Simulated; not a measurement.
Take a crystal in which V has been replaced by Cr on all its sites, with the cell rescaled by a rough guess (in some cases also distorted within its space group) and nothing relaxed:

```
Zr Cr F
1.0
     0.00000    3.92996    3.92996
     3.92996    0.00000    3.92996
     3.92996    3.92996    0.00000
Zr Cr F
1 1 6
Cartesian
  0.0000 0.0000 0.0000
  3.9300 3.9300 3.9300
  3.9300 1.9316 3.9300
  5.9283 3.9300 3.9300
  3.9300 5.9283 3.9300
  1.9316 3.9300 3.9300
  3.9300 3.9300 1.9316
  3.9300 3.9300 5.9283
```

Method: DFT PBE, scalar-relativistic, plane waves, PAW.

Settings: cutoff 420 eV, Γ-centred mesh 8×8×8 on the computed 8-atom cell, Gaussian smearing of 0.10 eV; collinear spin from starting moments 0 3.4 0 0 0 0 0 0 μB.

**Question.** Will this cell want to expand or contract, and how hard?

**Answer.** The pressure is 18.2 GPa (positive in compression), so the cell would expand.

**Question.** Is it a metal on this mesh?

**Answer.** Yes, a band crosses the Fermi level.

**Question.** What is its energy against the elements in their standard states?

**Answer.** -3.034 eV/atom at this unrelaxed geometry, with the elements in the same functional.

**Question.** What moments result?

**Answer.** Zr1 0.04, Cr2 3.09, F3 0.02, F4 0.02, F5 0.02, F6 0.02, F7 0.02, F8 0.02 μB.

The cell holds one magnetic atom, so it can only be ferromagnetic; an antiferromagnetic order may lie lower.

Cost: 1 run of about 0.54 core-minutes, on Arm Neoverse V1 (shared hosts).